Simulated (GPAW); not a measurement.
SnO2 (Cassiterite):

```
Sn O
1.0
     4.73800    0.00000    0.00000
     0.00000    4.73800    0.00000
     0.00000    0.00000    3.18650
Sn O
2 4
Direct
  0.50000 0.50000 0.50000
  0.00000 0.00000 0.00000
  0.80710 0.19290 0.50000
  0.69290 0.69290 0.00000
  0.19290 0.80710 0.50000
  0.30710 0.30710 0.00000
```

```yaml
Program: GPAW 26.7.0
Task: relaxation of cell and atoms
Functional: BLYP
Dispersion: D3(BJ)
Potentials_or_basis: PAW data sets generated in the run's folder for this functional
Cutoff: 800 eV
Basis: pw
k_mesh: 4 × 4 × 5
Occupations: fermi-dirac, width 0.05 eV
Spin: no spin polarisation
```

At the start: pressure 7.2 GPa; volume 11.92 Å³/atom.

Q: Where does the relaxation end?

A: Over 6 steps the energy falls by 10.7 meV/atom and the volume is 12.33 Å³/atom (+3.4 %); space group P4_2/mnm (No. 136, to 0.05 Å).

The path:
```tsv
step	energy change (eV)	largest force (eV/Å)	pressure (GPa)	volume (Å³)
1	0.0000	0.3136	7.17	71.53
2	-0.0167	0.1910	6.16	71.81
3	-0.0504	0.1850	2.31	72.99
4	-0.0565	0.1916	1.45	73.31
5	-0.0630	0.1056	-0.03	73.91
6	-0.0641	0.0347	-0.17	74.00
```

Final structure:
```
Sn O
1.0
     4.78386    0.00000    0.00000
     0.00000    4.78386    0.00000
     0.00000    0.00000    3.23353
Sn O
2 4
Direct
  0.50000 0.50000 0.50000
  0.00000 0.00000 0.00000
  0.80568 0.19432 0.50000
  0.69432 0.69432 0.00000
  0.19432 0.80568 0.50000
  0.30568 0.30568 0.00000
```

Caveat: the k mesh is coarse; the real-space grid changes only in steps as the cell moves.

Timing: the BLYP+D3(BJ) cell relaxation behind this (6 atoms in its input) needed 4.7 min of wall time on one thread of Intel Xeon Platinum 8259CL (Skylake/Cascade Lake). The host was shared with other jobs.
